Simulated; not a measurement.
Ti$_{2}$CuS$_{4}$, a database entry at a rescaled volume

```yaml
crystal:
  lattice:
    - [0.00000, 4.96297, 4.96297]
    - [4.96297, 0.00000, 4.96297]
    - [4.96297, 4.96297, 0.00000]
  atoms:
    - { symbol: Cu, position: [0.12500, 0.12500, 0.12500] }
    - { symbol: Cu, position: [0.87500, 0.87500, 0.87500] }
    - { symbol: Ti, position: [0.50000, 0.50000, 0.50000] }
    - { symbol: Ti, position: [0.00000, 0.50000, 0.50000] }
    - { symbol: Ti, position: [0.50000, 0.50000, 0.00000] }
    - { symbol: Ti, position: [0.50000, 0.00000, 0.50000] }
    - { symbol: S, position: [0.25525, 0.25525, 0.25525] }
    - { symbol: S, position: [0.26575, 0.74475, 0.74475] }
    - { symbol: S, position: [0.25525, 0.25525, 0.73425] }
    - { symbol: S, position: [0.74475, 0.26575, 0.74475] }
    - { symbol: S, position: [0.73425, 0.25525, 0.25525] }
    - { symbol: S, position: [0.74475, 0.74475, 0.74475] }
    - { symbol: S, position: [0.25525, 0.73425, 0.25525] }
    - { symbol: S, position: [0.74475, 0.74475, 0.26575] }
```

Level: PBE, collinear spin; 420 eV; 4×4×4 Γ-centred mesh; fermi-dirac occupations (width 0.1 eV); the program, fixed geometry.

The state carries no moments; the state need not be the lowest.

**Question.** Is there a gap?

**Answer.** It is a metal, with about 7.2 states/eV a cell as the mean within 0.25 eV of the Fermi level, mostly Ti d (77 %) and S p (13 %).

**Question.** Where is the largest force?

**Answer.** The largest is on S7 (and as large on other atoms): 0.26 eV/Å, components (-0.15, -0.15, -0.15). It makes 0° with the line to a nearest neighbour, Cu1 at 2.24 Å, pointing towards it.

**Question.** Is the cell too large or too small?

**Answer.** The pressure is 3.2 GPa (compression positive), so with the atoms held at these fractions the cell would first expand.

**Question.** What is the formation energy?

**Answer.** -1.17 eV an atom against the elements' usual phases (free molecules for gases, crystals otherwise, with no correction for O₂ or N₂), so it is bound against them; other compounds may still compete. Relaxing would lower it.

Origin: a database entry at a rescaled volume. Caveats: the input typed no starting moments.

The run behind this (14 atoms in its input) needed 82 s (wall time) on 2 threads (processor not recorded). The program was a development build.
